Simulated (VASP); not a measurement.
A run of VASP 6.6.1 is set up as follows.

Contents of INCAR:

```
PREC = Accurate
ENCUT = 520
EDIFF = 1E-6
ISMEAR = 0
SIGMA = 0.05
LREAL = False
LASPH = True
NELM = 100
ALGO = Normal
ISIF = 2
LWAVE = False
LCHARG = False
GGA = PS
NBANDS = 17
```

File KPOINTS:

```
Automatic mesh
0
Gamma
  8 8 8
```

The input POSCAR:

```
CsAu
1.0
    4.1641738777      0.0000000000      0.0000000000
    0.0000000000      4.1641738777      0.0000000000
    0.0000000000      0.0000000000      4.1641738777
Cs Au
1 1
Direct
    0.5000000000      0.5000000000      0.5000000000
    0.0000000000      0.0000000000      0.0000000000
```

Potentials or basis: VASP PAW PBE potentials, release 64 (Cs_sv, Au).

Launch:

```bash
$ cat potpaw_PBE.64/Cs_sv/POTCAR potpaw_PBE.64/Au/POTCAR > POTCAR
$ mpirun -np 1 vasp_std > vasp.out
```

Question: Estimate the pressure.

Answer: 0.0 GPa.

Question: What does it give for the band gap on the k mesh?

Answer: 0.76 eV, indirect (least direct gap 1.30 eV).

Caveat: the PAW data sets were made with another functional, which shifts forces and pressure a little; spin-orbit coupling is left out, which moves the levels of the heavy elements. A k mesh can miss the band edges.

Cost: the PBEsol single point behind this (2 atoms in its input) needed 16 s (wall time) on one MPI rank of AMD EPYC 9R14 (Zen 4). The host was shared with other jobs.
